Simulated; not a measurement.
The system is SiC (Moissanite).

```xyz
4
Lattice="3.0760 0.0000 0.0000 -1.5380 2.6639 0.0000 0.0000 0.0000 5.0480" Properties=species:S:1:pos:R:3 pbc="T T T"
Si    1.5380    0.8880    2.5240
Si    0.0000    1.7759    0.0000
C     1.5380    0.8880    4.4675
C     0.0000    1.7759    1.9435
```

Base run:

```yaml
Program: an electronic-structure code
Functional: r2SCAN
Potentials_or_basis: all-electron LAPW, scalar-relativistic
Cutoff: 325 eV (chosen from the basis error)
Basis_error_allowed: 0.002 eV/atom
k_mesh: 10 × 10 × 5
Occupations: fermi-dirac, width 0.05 eV
Spin: no spin polarisation
```

Its results: band gap on the k mesh 2.86 eV, indirect (least direct gap 4.59 eV); pressure 0.2 GPa; largest force 0.767 eV/Å.

Problem. The run is repeated on the same cell with these changes: functional from r2SCAN to LDA. What comes out?

Solution. Band gap on the k mesh 2.37 eV, indirect (least direct gap 3.98 eV); pressure -4.0 GPa; largest force 0.733 eV/Å.

r2SCAN gives the wider gap, since meta-GGAs in the generalised Kohn-Sham scheme recover part of the derivative discontinuity.

Caveats: the mesh misses the band edges, which the band path finds closer together.

Wall times with 4 atoms in the input: LDA band structure, 9.4 s; r2SCAN band structure, 12 s. They ran on 2 threads of AMD EPYC 7R13 (Zen 3). This isn't a like-for-like benchmark. The hosts were shared, so the times are rough. The program was a development build.
